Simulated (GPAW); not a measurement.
# AlPt (Pm-3m) in GPAW: reference runs

Aim: a first look at AlPt with PBE, on the cell as given and on a disturbed one.

All numbers are computed with GPAW 26.7.0; they aren't measurements. Logs are shortened: lines on timing, memory, paths and dates and some standing lists are left out, and cuts for length are marked. The log counts tension as positive stress, the text compression.

## (1) The crystal as given

It takes space group Pm-3m (No. 221, cubic). The conventional cell has a = 3.092 Å, b = 3.092 Å, c = 3.092 Å, α = 90.00°, β = 90.00°, γ = 90.00°. Pt (site symmetry m-3m) has 8 Al at 2.68 Å as nearest neighbours. Al (site symmetry m-3m) is surrounded by 8 Pt at 2.68 Å.

Measurements of this composition are mostly on another form, of space group No. 198.

## (2) Single point, PBE

run.py reads:

```python
from ase import Atoms
from ase.dft.bandgap import bandgap
from ase.io import write
from ase.units import Bohr, GPa
from gpaw import GPAW, PW
from gpaw.elf import elf_from_dft_calculation

atoms = Atoms(['Pt', 'Al'],
              cell=[[3.091546, 0.0, 0.0],
                    [0.0, 3.091546, 0.0],
                    [0.0, 0.0, 3.091546]],
              scaled_positions=[[0.5, 0.5, 0.5],
                                [0.0, 0.0, 0.0]],
              pbc=True)

calc = GPAW(mode=PW(600),
            xc='PBE',
            kpts={'size': (9, 9, 9), 'gamma': True},
            occupations={'name': 'fermi-dirac', 'width': 0.05},
            nbands=20,
            convergence={'density': 1e-05, 'energy': 1e-05},
            maxiter=150,
            txt='gpaw.txt')
atoms.calc = calc
energy = atoms.get_potential_energy()
forces = atoms.get_forces()
stress = atoms.get_stress()
calc.write('gs.gpw')
write('result.traj', atoms)
print(f'Energy: {energy:.6f} eV')
print('Forces (eV/A):')
print(forces.round(4))
print('Stress (GPa):', (stress / GPa).round(3))
print('Fermi level:', round(calc.get_fermi_level(), 4), 'eV')
print(f'Gap: {bandgap(calc)[0]:.4f} eV, direct: {bandgap(calc, direct=True)[0]:.4f} eV')

# fields on the real-space grid
write('density.cube', atoms, data=calc.get_pseudo_density() * Bohr**3)
write('potential.cube', atoms, data=calc.get_electrostatic_potential())
write('elf.cube', atoms, data=elf_from_dft_calculation(calc).data)
```

Potentials or basis: GPAW PAW data sets (gpaw-data 1.2.1), pw.

On the command line:

```bash
> OMP_NUM_THREADS=1 python run.py
```

gpaw.txt:

```text
__  _  _
 | _ |_)|_||  |
 |__||  | ||/\| - 26.7.0

Input parameters:
  mode=PW(ecut=600.0),
  convergence={'density': 1e-05, 'energy': 1e-05},
  kpts=MonkhorstPack(size=(9, 9, 9), gamma=True),
  maxiter=150,
  nbands=20,
  occupations=Occupations(name='fermi-dirac', width=0.05),
  xc=XC(name='PBE')

Diagonalizing LCAO Hamiltonian
Converting LCAO to pw mode
   .-------.
  /|       |
 * |       |
 | |  Pt   |
 | .-------.
 |/       /
 Al------*

Atoms  # Å, Bohr magnetons
|   | symbol |        x |        y |        z |    initial magnetic moments |
|---|--------|----------|----------|----------|-----------------------------|
| 0 |     Pt | 1.545773 | 1.545773 | 1.545773 | ( 0.0000,  0.0000,  0.0000) |
| 1 |     Al | 0.000000 | 0.000000 | 0.000000 | ( 0.0000,  0.0000,  0.0000) |

Unit cell  # Å
| periodic |        x |        y |        z |  lengths |    angles |
|----------|----------|----------|----------|----------|-----------|
|      yes | 3.091546 | 0.000000 | 0.000000 | 3.091546 | 90.000000 |
|      yes | 0.000000 | 3.091546 | 0.000000 | 3.091546 | 90.000000 |
|      yes | 0.000000 | 0.000000 | 3.091546 | 3.091546 | 90.000000 |

Number of symmetries: 48
Symmetry operations  # r_c * U_cc + t_c -> r_c
|    | kind |            matrix            |
|----|------|------------------------------|
|  0 |  E   |  1, 0, 0,  0, 1, 0,  0, 0, 1 |
|  1 |  σ   |  1, 0, 0,  0, 1, 0,  0, 0,-1 |
|  2 |  σ   |  1, 0, 0,  0, 0, 1,  0, 1, 0 |
|  3 |  C4  |  1, 0, 0,  0, 0, 1,  0,-1, 0 |
|  4 |  C4  |  1, 0, 0,  0, 0,-1,  0, 1, 0 |
|  5 |  σ   |  1, 0, 0,  0, 0,-1,  0,-1, 0 |
|  6 |  σ   |  1, 0, 0,  0,-1, 0,  0, 0, 1 |
|  7 |  C2  |  1, 0, 0,  0,-1, 0,  0, 0,-1 |
|  8 |  σ   |  0, 1, 0,  1, 0, 0,  0, 0, 1 |
|  9 |  C2  |  0, 1, 0,  1, 0, 0,  0, 0,-1 |
| 10 |  C3  |  0, 1, 0,  0, 0, 1,  1, 0, 0 |
| 11 |  S6  |  0, 1, 0,  0, 0, 1, -1, 0, 0 |
| 12 |  S6  |  0, 1, 0,  0, 0,-1,  1, 0, 0 |
| 13 |  C3  |  0, 1, 0,  0, 0,-1, -1, 0, 0 |
| 14 |  C4  |  0, 1, 0, -1, 0, 0,  0, 0, 1 |
| 15 |  S4  |  0, 1, 0, -1, 0, 0,  0, 0,-1 |
| 16 |  C3  |  0, 0, 1,  1, 0, 0,  0, 1, 0 |
| 17 |  S6  |  0, 0, 1,  1, 0, 0,  0,-1, 0 |
| 18 |  σ   |  0, 0, 1,  0, 1, 0,  1, 0, 0 |
| 19 |  C4  |  0, 0, 1,  0, 1, 0, -1, 0, 0 |
| 20 |  C2  |  0, 0, 1,  0,-1, 0,  1, 0, 0 |
| 21 |  S4  |  0, 0, 1,  0,-1, 0, -1, 0, 0 |
| 22 |  S6  |  0, 0, 1, -1, 0, 0,  0, 1, 0 |
| 23 |  C3  |  0, 0, 1, -1, 0, 0,  0,-1, 0 |
| 24 |  S6  |  0, 0,-1,  1, 0, 0,  0, 1, 0 |
| 25 |  C3  |  0, 0,-1,  1, 0, 0,  0,-1, 0 |
| 26 |  C4  |  0, 0,-1,  0, 1, 0,  1, 0, 0 |
| 27 |  σ   |  0, 0,-1,  0, 1, 0, -1, 0, 0 |
| 28 |  S4  |  0, 0,-1,  0,-1, 0,  1, 0, 0 |
| 29 |  C2  |  0, 0,-1,  0,-1, 0, -1, 0, 0 |
| 30 |  C3  |  0, 0,-1, -1, 0, 0,  0, 1, 0 |
| 31 |  S6  |  0, 0,-1, -1, 0, 0,  0,-1, 0 |
| 32 |  C4  |  0,-1, 0,  1, 0, 0,  0, 0, 1 |
| 33 |  S4  |  0,-1, 0,  1, 0, 0,  0, 0,-1 |
| 34 |  S6  |  0,-1, 0,  0, 0, 1,  1, 0, 0 |
| 35 |  C3  |  0,-1, 0,  0, 0, 1, -1, 0, 0 |
| 36 |  C3  |  0,-1, 0,  0, 0,-1,  1, 0, 0 |
| 37 |  S6  |  0,-1, 0,  0, 0,-1, -1, 0, 0 |
| 38 |  σ   |  0,-1, 0, -1, 0, 0,  0, 0, 1 |
| 39 |  C2  |  0,-1, 0, -1, 0, 0,  0, 0,-1 |
| 40 |  σ   | -1, 0, 0,  0, 1, 0,  0, 0, 1 |
| 41 |  C2  | -1, 0, 0,  0, 1, 0,  0, 0,-1 |
| 42 |  C2  | -1, 0, 0,  0, 0, 1,  0, 1, 0 |
| 43 |  S4  | -1, 0, 0,  0, 0, 1,  0,-1, 0 |
| 44 |  S4  | -1, 0, 0,  0, 0,-1,  0, 1, 0 |
| 45 |  C2  | -1, 0, 0,  0, 0,-1,  0,-1, 0 |
| 46 |  C2  | -1, 0, 0,  0,-1, 0,  0, 0, 1 |
| 47 |  i   | -1, 0, 0,  0,-1, 0,  0, 0,-1 |

BZ-sampling:
  Number of BZ points: 729
  Number of IBZ points: 35

  Monkhorst-Pack size: [9, 9, 9]
  Monkhorst-Pack shift: [0, 0, 0]

K-points  # in reciprocal-cell coordinates
|     |                                coordinates |     weight |
|-----|--------------------------------------------|------------|
|   0 | (  0.00000000,   0.00000000,   0.00000000) | 0.00137174 |
|   1 | (  0.11111111,   0.00000000,   0.00000000) | 0.00823045 |
|   2 | (  0.11111111,   0.11111111,   0.00000000) | 0.01646091 |
|   3 | (  0.11111111,   0.11111111,   0.11111111) | 0.01097394 |
|   4 | (  0.22222222,   0.00000000,   0.00000000) | 0.00823045 |
|   5 | (  0.22222222,   0.11111111,   0.00000000) | 0.03292181 |
|   6 | (  0.22222222,   0.11111111,   0.11111111) | 0.03292181 |
|   7 | (  0.22222222,   0.22222222,   0.00000000) | 0.01646091 |
|   8 | (  0.22222222,   0.22222222,   0.11111111) | 0.03292181 |
|   9 | (  0.22222222,   0.22222222,   0.22222222) | 0.01097394 |
| ... |                                            |            |
|  34 | (  0.44444444,   0.44444444,   0.44444444) | 0.01097394 |

Plane wave coefficients: 1021
Cutoff: 600.0 eV

Spin-components: 1 (collinear spins)
Bands:           20
Projectors:      11
Spin-degeneracy: 2
Datatype:        complex128

Parallelization:
  kpt:    1
  domain: 1
  band:   1

Density:
  Valence electrons: 19.0
  Components: 1
  Grid points: [18 18 18]
  Charge: 0.0  # |e|

Potential:
  Grid points: [18 18 18]

species:
  Pt:
    name:    Platinum
    Z:       78.0
    valence: 16
    core:    62
    charge:  0.0  # [|e|]
    compensation charges:
      type: gauss
      rc: 0.41  # [Å]
      lmax: 2
    cutoffs:
      filter: 2.26  # [Å]
      core: 2.26  # [Å]
    projectors
    | kind |    occ | energy [eV] | rcut [Å] |
    |------|--------|-------------|----------|
    |   6s |  1.000 |      -5.628 |    1.307 |
    |   5p |  6.000 |     -56.051 |    1.371 |
    |   6p |  0.000 |      -0.845 |    1.371 |
    |   5d |  9.000 |      -6.153 |    1.307 |
    |    s |        |      21.583 |    1.307 |
    |    d |        |      21.058 |    1.307 |

    Using partial waves for Pt as LCAO basis

  Al:
    name:    Aluminium
    Z:       13.0
    valence: 3
    core:    10
    charge:  0.0  # [|e|]
    compensation charges:
      type: gauss
      rc: 0.34  # [Å]
      lmax: 2
    cutoffs:
      filter: 1.91  # [Å]
      core: 2.36  # [Å]
    projectors
    | kind |    occ | energy [eV] | rcut [Å] |
    |------|--------|-------------|----------|
    |   3s |  2.000 |      -7.753 |    1.085 |
    |   3p |  1.000 |      -2.712 |    1.085 |
    |    s |        |      19.459 |    1.085 |
    |    p |        |      24.499 |    1.085 |
    |    d |        |       0.000 |    1.085 |

    Using partial waves for Al as LCAO basis

Reference energy: -506978.786032  # eV

eigensolver:
  PPCG
  Converge bands: occupied
  niter=2

density mixing:
  MSR1-Mixer
  Pratt-step length: 0.05
  Maximum mixing coefficient: 0.75
  Old densities: 10
  SVD Regularization: 0.005
  Good broyden scale: 1.0
  Trust region scale: 1.0
  Backstep threshold: 4.0
  History deletion threshold: 6.0
  Fourier metric: weight=20.0, sigma=0.015

occupation numbers:
  Fermi-Dirac:
    width: 0.0500  # eV

poisson solver:
  ecut: 4800.0  # eV

xc functional:
  name: PBE with 2 nearest neighbor stencil

convergence criteria:
[... 6 lines left out ...]
|iter     | |      energy | eigst |  dens |
|---------|-|-------------|-------|-------|
|iter:   1| |  -12.604825 | +0.34 |       |
|iter:   2| |  -12.426004 | -2.54 | -1.07 |
|iter:   3| |  -11.995896 | -1.94 | -1.13 |
|iter:   4| |  -11.982113 | -3.09 | -1.72 |
|iter:   5| |  -11.980685 | -3.24 | -2.01 |
|iter:   6| |  -11.981087 | -4.46 | -2.77 |
|iter:   7| |  -11.981139 | -5.25 | -3.33 |
|iter:   8| |  -11.981139c| -7.22 | -4.04 |
|iter:   9| |  -11.981138c| -7.49c| -4.36 |
|iter:  10| |  -11.981138c| -8.84c| -5.80c|

Converged in 10 steps
Energy contributions relative to reference atoms: (reference = -506978.786032)

Energy contributions:
  Kinetic:          -2.395858
  Coulomb:           2.119638
  Zero:             -0.506747
  External:          0.000000
  Xc:              -11.194540
  Entropy:          -0.007262
  Spinorbit:         0.000000
  ----------------------------
  Free energy:     -11.984769
  Extrapolated:    -11.981138

dipole moment: (-5.277117, -5.277117, -5.277117)  # |e|*Ang

Fermi level: 10.686
Eigenvalues  # (at kpt = [0.000, 0.000, 0.000])
| band index |      eig [eV] | occ [0-2] |
|------------|---------------|-----------|
|          0 |       -42.435 |     2.000 |
|          1 |       -42.435 |     2.000 |
|          2 |       -42.435 |     2.000 |
|          3 |        -0.762 |     2.000 |
|          4 |         5.176 |     2.000 |
|          5 |         5.176 |     2.000 |
[... 9 lines left out ...]
|         15 |        28.861 |     0.000 |
|         16 |        28.861 |     0.000 |
|        ... |               |           |
|         19 |        29.951 |     0.000 |

No gap
No difference between direct/indirect transitions

Forces  # eV/Ang
|        x |        y |        z |
|----------|----------|----------|
| -0.00000 | -0.00000 | -0.00000 |  # Pt   0
|  0.00000 |  0.00000 |  0.00000 |  # Al   1

Stress tensor  # eV/Ang^3
|         x |         y |         z |
|-----------|-----------|-----------|
| -0.001427 |  0.000000 |  0.000000 |
|  0.000000 | -0.001427 |  0.000000 |
|  0.000000 |  0.000000 | -0.001427 |

# Writing to gs.gpw (mode='')
```

It took 13 s on 1 thread of Arm Neoverse V2, shared host; peak memory 0.14 GiB.

Results:

```
Free energy            : -11.9848 eV
Pressure               : 0.2 GPa
Band gap on the k mesh : none (metal or under the smearing width)
```

Levels at points of the mesh, in eV from the Fermi level:
```tsv
k point	band 5	band 6	band 7	band 8	band 9	band 10	band 11	band 12	band 13	band 14
(0.00, 0.00, 0.00)	-5.51	-5.51	-2.57	-2.57	-2.57	3.94	3.94	3.94	9.04	9.04
```

## (3) Single point, PBE (atoms moved at random, drawn with an rms of 0.05 Å)

run.py, as its differences from that of step 2:

```diff
@@ -3,5 +3,4 @@
 from ase.io import write
-from ase.units import Bohr, GPa
+from ase.units import GPa
 from gpaw import GPAW, PW
-from gpaw.elf import elf_from_dft_calculation
 
@@ -11,4 +10,4 @@
                     [0.0, 0.0, 3.091546]],
-              scaled_positions=[[0.5, 0.5, 0.5],
-                                [0.0, 0.0, 0.0]],
+              scaled_positions=[[0.506285, 0.519695, 0.490674],
+                                [-0.000984, -0.005282, 0.003854]],
               pbc=True)
@@ -35,6 +34 @@
 print(f'Gap: {bandgap(calc)[0]:.4f} eV, direct: {bandgap(calc, direct=True)[0]:.4f} eV')
-
-# fields on the real-space grid
-write('density.cube', atoms, data=calc.get_pseudo_density() * Bohr**3)
-write('potential.cube', atoms, data=calc.get_electrostatic_potential())
-write('elf.cube', atoms, data=elf_from_dft_calculation(calc).data)
```

Potentials or basis: GPAW PAW data sets (gpaw-data 1.2.1), pw.

On the command line:

```bash
> OMP_NUM_THREADS=1 python run.py
```

It took 1.9 min on 1 thread of Arm Neoverse V2, shared host; peak memory 0.32 GiB.

Results (log left out):

| Item | Value |
| --- | --- |
| Free energy | -11.9688 eV |
| Pressure | 0.7 GPa |
| Largest force | 0.358 eV/Å |
| Band gap on the k mesh | none (metal or under the smearing width) |

Forces in eV/Å, atoms in the order of the input:
```
Pt  -0.091 -0.305  0.164
Al   0.091  0.305 -0.164
```

Stress tensor (GPa, compression positive):
```
 0.84  0.22 -0.12
 0.22  0.59 -0.40
-0.12 -0.40  0.78
```

Levels at points of the mesh, in eV from the Fermi level:
```
           k point  band 7  band 8  band 9  band 10  band 11  band 12  band 13  band 14
(0.00, 0.00, 0.00)   -2.59   -2.58   -2.57     3.95     3.95     3.96     9.04     9.06
```

Spin-orbit coupling is left out, which matters for the levels of Pt.
